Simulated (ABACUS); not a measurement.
**TiS under changes of volume**

One of the cells (14.870 Å³/atom); the others are scaled copies at fixed shape and fractional positions:

```
Ti S
1.0
     3.26717    0.00000    0.00000
    -1.63359    2.82945    0.00000
     0.00000    0.00000    3.21706
Ti S
1 1
Direct
  0.66667 0.33333 0.00000
  0.00000 0.00000 0.50000
```

The cell comes from a database or a generator and needn't be the stable form of this composition.

- Program: ABACUS 3.10.1
- Functional: PBE
- Potentials or basis: PseudoDojo NC SR 0.4.1 PBE standard
- Cutoff: 1143 eV
- Density cutoff: 4572 eV
- Basis: plane waves
- k mesh: 9 × 9 × 8
- Occupations: fermi-dirac, width 0.05 eV
- Spin: no spin polarisation

```tsv
volume (Å³/atom)	energy over the lowest point (meV/atom)	pressure (GPa)
13.978	27.73	10.3
14.275	?	?
14.572	3.07	3.2
14.870	0.00	0.2
15.167	2.26	-2.6
15.465	9.31	-5.0
15.762	20.66	-7.2
```

Problem. What does the run at 14.275 Å³/atom give?

Solution. Energy over the lowest point 12.09 meV/atom; pressure 6.6 GPa.

Worked out: A Birch-Murnaghan fit of order 3 (a polynomial in V^(-2/3)) to the other rows has its minimum at 14.89 Å³/atom with B0 = V·E''(V) = 143 GPa and B' = 4.4 at fixed shape and positions, which overstates the stiffness. It gives 12.09 meV/atom at 14.275 Å³/atom, against the run's 12.09, and -dE/dV = 6.6 GPa, against 6.6.

Energies are extrapolated to zero smearing.

Time and hardware: 7 timed runs behind this (PBE equation of state; inputs of 2 atoms) took 7.5 to 13 s of wall time each (median 11 s), on 4 MPI ranks of Intel Xeon Platinum 8488C (Sapphire Rapids). Launch command: `OMP_NUM_THREADS=1 mpirun -np 4 abacus > log`. The hosts were shared, so the times are rough.
